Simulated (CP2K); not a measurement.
Rh:

```
Rh
1.0
     2.68397    0.00000    0.00000
     1.34198    2.32438    0.00000
     1.34198    0.77479    2.19145
Rh
1
Cartesian
  0.0000 0.0000 0.0000
```

Program: CP2K 2026.2. Alike in all runs: task band structure; no spin polarisation; cell as given; k mesh 12 × 12 × 12; smearing fermi-dirac 0.05 eV.

Problem. Order these runs on this cell by their pressure, lowest first.
A. level PBE; potentials or basis POTENTIAL_UZH Rh GTH-PBE-q17; DZVP-MOLOPT-PBE-GTH basis; basis sets Rh DZVP-MOLOPT-PBE-GTH-q17; CUTOFF of the grids 500 Ry
B. level LDA; potentials or basis POTENTIAL_UZH Rh GTH-PBE-q17; TZVP-MOLOPT-PBE-GTH basis; basis sets Rh TZVP-MOLOPT-PBE-GTH-q17; CUTOFF of the grids 675 Ry
C. level r2SCAN; potentials or basis POTENTIAL_UZH Rh GTH-PBE-q17; TZVP-MOLOPT-PBE-GTH basis; basis sets Rh TZVP-MOLOPT-PBE-GTH-q17; CUTOFF of the grids 675 Ry
D. level PBE; potentials or basis POTENTIAL_UZH Rh GTH-PBE-q17; ccGRB-D basis; basis sets Rh ccGRB-D-q17; CUTOFF of the grids 500 Ry
E. level vdW-DF2; potentials or basis POTENTIAL_UZH Rh GTH-PBE-q17; TZVP-MOLOPT-PBE-GTH basis; basis sets Rh TZVP-MOLOPT-PBE-GTH-q17; CUTOFF of the grids 675 Ry; cutoff of the non-local correlation (Ry) 300

Solution. B (-7.0 GPa), C (2.4 GPa), A (10.9 GPa), D (13.1 GPa), E (33.1 GPa).

Caveats: the basis of atomic orbitals isn't converged, which shifts pressures, moduli and gaps; the potentials were made for another functional, which shifts forces and pressure (some runs); the pressure on the cell as given is tens of GPa (some runs).

Wall times: PBE band structure (2 runs), 48 to 80 s each; LDA band structure, 2 min; vdW-DF2 band structure, 2.2 min; r2SCAN band structure, 4.4 min. They ran on one thread of Arm Neoverse V2. Launch command: `OMP_NUM_THREADS=1 cp2k.psmp -i rh_bands.inp -o rh_bands.out`. This isn't a like-for-like benchmark. The hosts were shared, so the times are rough.
